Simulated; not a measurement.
The system is GaBi.

```
Bi Ga
1.0
     0.00000    3.18266    3.18266
     3.18266    0.00000    3.18266
     3.18266    3.18266    0.00000
Bi Ga
1 1
Direct
  0.00000 0.00000 0.00000
  0.75000 0.75000 0.75000
```

The cell comes from a database or a generator and needn't be the stable form of this composition.

| Item | Value |
| --- | --- |
| Program | unnamed code |
| Task | single point |
| Functional | PBE |
| Potentials or basis | built-in PAW |
| Cutoff | 420 eV (not typed: the program's choice for these potentials) |
| k mesh | 7 × 7 × 7 |
| Occupations | fermi-dirac, width 0.05 eV |
| Spin | no spin polarisation |

On this cell: pressure 1.7 GPa; largest force zero by symmetry; band gap on the k mesh none (metal or under the smearing width).

The same run follows on a disturbed copy (atoms moved at random, drawn with an rms of 0.05 Å):

```
Bi Ga
1.0
     0.00000    3.18266    3.18266
     3.18266    0.00000    3.18266
     3.18266    3.18266    0.00000
Bi Ga
1 1
Direct
  0.99197 0.99903 0.00890
  0.74669 0.74377 0.76254
```

Problem. What does the disturbed cell give?

Solution. The energy (extrapolated to zero smearing) moves by +0.9 meV/atom; pressure 1.7 GPa; largest force 0.144 eV/Å; band gap on the k mesh none (metal or under the smearing width).

Forces on the atoms (eV/Å):
```
Bi  -0.028  0.141 -0.012
Ga   0.028 -0.141  0.012
```

Stress tensor (GPa, compression positive):
```
 1.69 -0.04  0.48
-0.04  1.70 -0.09
 0.48 -0.09  1.69
```

Caveats: spin-orbit coupling is left out, which moves the levels of the heavy elements.

Time and hardware: of two timed runs behind this (PBE single point; inputs of 2 atoms), the shorter needed 2.2 s of wall time and the longer 14 s, on 2 threads of Intel Xeon at 2.7 GHz. Launch command: `dft run input.yaml --threads 2 --pin off --max-ram 5120MiB --backend cpu --events-out ev --progress --plain --runs-dir out`. The hosts were shared, so the times are rough. The program was a development build.
